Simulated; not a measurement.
EuCd2Sb2:

```
Eu Sb Cd
1.0
     4.74392    0.00000    0.00000
    -2.37196    4.10836    0.00000
     0.00000    0.00000    7.70452
Eu Sb Cd
1 2 2
Direct
  0.00000 0.00000 0.00000
  0.33333 0.66667 0.24559
  0.66667 0.33333 0.75441
  0.33333 0.66667 0.63470
  0.66667 0.33333 0.36530
```

The cell is a database's computed one.

```yaml
Program: an electronic-structure code
Task: relaxation of cell and atoms
Functional: PBEsol
Dispersion: D4
Potentials_or_basis: built-in PAW
Cutoff: "420 eV (not typed: the program's choice for these potentials)"
k_mesh: 7 × 7 × 4
Occupations: fermi-dirac, width 0.05 eV
Spin: collinear spin, ferromagnetic start
Starting_moments: "[7.0, 0.0, 0.0, 0.0, 0.0] μB"
```

At the start: volume 30.03 Å³/atom.

How do energy, volume and symmetry change on relaxing?

It ends after 5 steps and the volume is 27.67 Å³/atom (-7.9 %); space group P-3m1 (No. 164, to 0.05 Å); moment 6.96 μB per cell.

The path:
```tsv
step	energy change (eV)	largest force (eV/Å)	volume (Å³)
1	0.0000	0.0130	150.16
2	-0.1293	0.1181	136.33
3	-0.1394	0.0531	138.47
4	-0.1402	0.0055	138.35
5	-0.1365	0.0055	138.35
```

Final structure:
```xyz
5
Lattice="4.6617 0.0000 0.0000 -2.3308 4.0371 0.0000 0.0000 0.0000 7.3511" Properties=species:S:1:pos:R:3 pbc="T T T"
Eu    0.0000    0.0000    0.0000
Sb    0.0000    2.6914    1.7534
Sb    2.3308    1.3457    5.5977
Cd    0.0000    2.6914    4.6826
Cd    2.3308    1.3457    2.6685
```

Caveat: the plane-wave basis is chosen anew once the cell has moved, so the energies of steps on either side of that aren't comparable; a cell with one magnetic atom can't hold antiferromagnetic order, which such compounds often take; without U or exact exchange the f levels are misplaced, which can shift volumes; the PAW data sets come from PBE, with cores solved anew for the run's functional, which leaves a small shift of forces and pressure.

Timing: the PBEsol+D4 cell relaxation behind this (5 atoms in its input) took 54 s of wall time on 2 threads of Intel Xeon 6975P-C (Granite Rapids), with a peak memory of 0.74 GiB. Command: `dft run input.yaml --threads 2 --pin off --max-ram 5632MiB --backend cpu --events-out ev --progress --plain --runs-dir out`. The host was shared, so the time is rough. The program was a development build.
